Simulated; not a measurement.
# Li4TeO5, one structure, two calculations

Cell: a computed structure from the Materials Project (it need not be an observed phase), atoms as given.

```cif
data_Li4TeO5
_symmetry_space_group_name_H-M 'P-1'
_symmetry_Int_Tables_number 2
_cell_length_a 5.0847
_cell_length_b 5.1422
_cell_length_c 7.7247
_cell_angle_alpha 107.718
_cell_angle_beta 102.025
_cell_angle_gamma 101.667
loop_
_atom_site_label
_atom_site_type_symbol
_atom_site_symmetry_multiplicity
_atom_site_Wyckoff_symbol
_atom_site_fract_x
_atom_site_fract_y
_atom_site_fract_z
Li1 Li 2 i 0.4265 0.8046 0.3196
Li3 Li 1 b 0.0000 0.0000 0.5000
Li4 Li 1 d 0.5000 0.0000 0.0000
Li5 Li 2 i 0.2297 0.3945 0.8878
Li7 Li 2 i 0.2962 0.6145 0.6039
Te Te 2 i 0.8910 0.7890 0.7878
O11 O 2 i 0.5749 0.6100 0.8470
O13 O 2 i 0.0512 0.5631 0.3311
O15 O 2 i 0.1322 0.8306 0.0440
O17 O 2 i 0.2196 0.9902 0.7507
O19 O 2 i 0.3369 0.1832 0.4282
```

One atom of each set is listed.

First run. The numbers come from a DFT calculation (PBE, plane waves and PAW, scalar-relativistic, 420 eV cutoff, Γ-centred 5×5×4 k-points, Fermi–Dirac smearing 0.02 eV).

| site | V_zz (10²¹ V/m²) | η |
| --- | --- | --- |
| Li1 | 0.12 | 0.57 |
| Li3 | 0.19 | 0.16 |
| Li4 | -0.038 | 0.92 |
| Li5 | -0.10 | 0.37 |
| Li7 | -0.067 | 0.98 |
| Te | -8.06 | 0.73 |
| O11 | 11.63 | 0.01 |
| O13 | 11.45 | 0.17 |
| O15 | -9.16 | 0.83 |
| O17 | 11.73 | 0.02 |
| O19 | 11.09 | 0.15 |

Second run. The same atoms and settings, except that the cutoff is 550 eV.

**Question.** What does the second run give?

**Answer.** 

```tsv
site	V_zz	η	change of V_zz
Li1	0.12	0.60	0.00
Li3	0.20	0.13	+0.01
Li4	-0.036	0.85	0.00
Li5	-0.10	0.40	0.00
Li7	-0.071	0.91	0.00
Te	-8.04	0.73	+0.02
O11	11.64	0.01	+0.01
O13	11.46	0.17	+0.01
O15	-9.19	0.84	-0.03
O17	11.75	0.02	+0.02
O19	11.10	0.15	+0.01
```

No V_zz moves by more than 0.03.

At this cell the PBE pressure is 7 GPa, so with PBE the cell would grow if it were relaxed. The entry's cell may itself be off. The largest force is 0.6 eV/Å, so the atoms aren't at the calculated equilibrium and relaxing them would move these values. Without spin–orbit coupling the gradients at and beside Te can be off by some per cent, at some sites by more. With these PAW files V_zz is typically within 2 to 3 % of all-electron values, but misses above 10 % occur on Li.

Timing: of two timed runs behind this (inputs of 20 atoms), the shorter needed 58 s of wall time and the longer 79 s, on one thread of Intel Xeon Platinum 8259CL (Skylake/Cascade Lake). Launch command: `dft run input.yaml --threads 1 --pin off --max-ram 2560MiB --backend cpu --events-out ev --progress --plain --runs-dir out`. The hosts were shared, so the times are rough. The program was a development build.
